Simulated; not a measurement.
# MgTe: relaxed-ion elastic tensor

Level of theory: DFT PBE, scalar-relativistic, plane waves, PAW. Settings: 420 eV plane-wave cutoff, Γ-centred 6×6×4 mesh, fixed occupations. No spin polarisation.

The cell, relaxed at this level:
```
Mg Te
1.0
     4.23443    0.00000    0.00000
    -2.11721    3.66712    0.00000
     0.00000    0.00000    6.87847
Mg Te
2 2
Cartesian
  0.0000 0.0000 3.4392
  0.0000 0.0000 0.0000
  0.0000 2.4447 1.7196
  2.1172 1.2224 5.1589
```

It was relaxed at this level from a Materials Project cell. Spin–orbit coupling is left out, which matters for heavy elements.

Question: Give the relaxed-ion elastic constants (GPa, Voigt order xx yy zz yz xz xy, on the Cartesian axes of the cell above).

Answer:
```
76.1 35.4 25.5  0.0  0.0  0.0
35.4 76.1 25.5  0.0  0.0  0.0
25.5 25.5 90.6  0.0  0.0  0.0
 0.0  0.0  0.0 16.8  0.0  0.0
 0.0  0.0  0.0  0.0 16.8  0.0
 0.0  0.0  0.0  0.0  0.0 20.3
```

Question: Is the crystal stable against homogeneous strain?

Answer: Yes: the least eigenvalue of the tensor is 16.8 GPa.

Question: And the moduli of a polycrystal (Hill averages)?

Answer: B = 46 GPa, G = 21 GPa, E = 54 GPa, ν = 0.31.

Time and hardware: the PBE elastic-constant run behind this (4 atoms in its input) took 56 s (wall time) on one thread of Intel Xeon 6975P-C (Granite Rapids), with a peak memory of 0.49 GiB. The host was shared, so the time is rough. The program was a development build.
